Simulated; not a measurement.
SrBi2O6:

```xyz
9
Lattice="5.5406 0.0000 0.0000 -2.7703 4.7983 0.0000 0.0000 0.0000 5.3400" Properties=species:S:1:pos:R:3 pbc="T T T"
Bi    2.7703    1.5994    2.6700
Bi    0.0000    3.1989    2.6700
Sr    0.0000    0.0000    0.0000
O     1.7392    3.0124    3.8640
O     2.0622    0.0000    3.8640
O    -1.0311    1.7859    3.8640
O     1.0311    1.7859    1.4760
O    -1.7392    3.0124    1.4760
O     3.4784    0.0000    1.4760
```

Base run:

- Program: an electronic-structure code
- Functional: PBE
- Potentials or basis: built-in PAW
- Cutoff: 420 eV (not typed: the program's choice for these potentials)
- k mesh: 6 × 6 × 5
- Occupations: fermi-dirac, width 0.05 eV
- Spin: no spin polarisation

Its results: band gap on the k mesh 1.45 eV, indirect (least direct gap 1.69 eV); pressure 5.0 GPa; largest force 0.124 eV/Å.

Q: The run is repeated on the same cell with these changes: functional from PBE to LDA. What comes out?

A: Band gap on the k mesh 1.31 eV, indirect (least direct gap 1.57 eV); pressure -2.8 GPa; largest force 0.293 eV/Å.

LDA binds more tightly than PBE, so the same cell stands under less pressure.

Caveats: spin-orbit coupling is left out, which as a rule narrows the gap of such compounds by several tenths of an eV; the PAW data sets come from PBE, with cores solved anew for the run's functional, which leaves a small shift of forces and pressure (some runs).

A k mesh can miss the band edges.

Wall-clock times with 9 atoms in the input: PBE band structure, 11 s; LDA band structure, 15 s. They ran on 4 threads of Intel Xeon at 2.7 GHz. Launch command: `dft run input.yaml --threads 4 --pin off --max-ram 11264MiB --backend cpu --events-out ev --progress --plain --runs-dir out`. Each time covers all that its run computed. The hosts were shared, so the times are rough. The program was a development build.
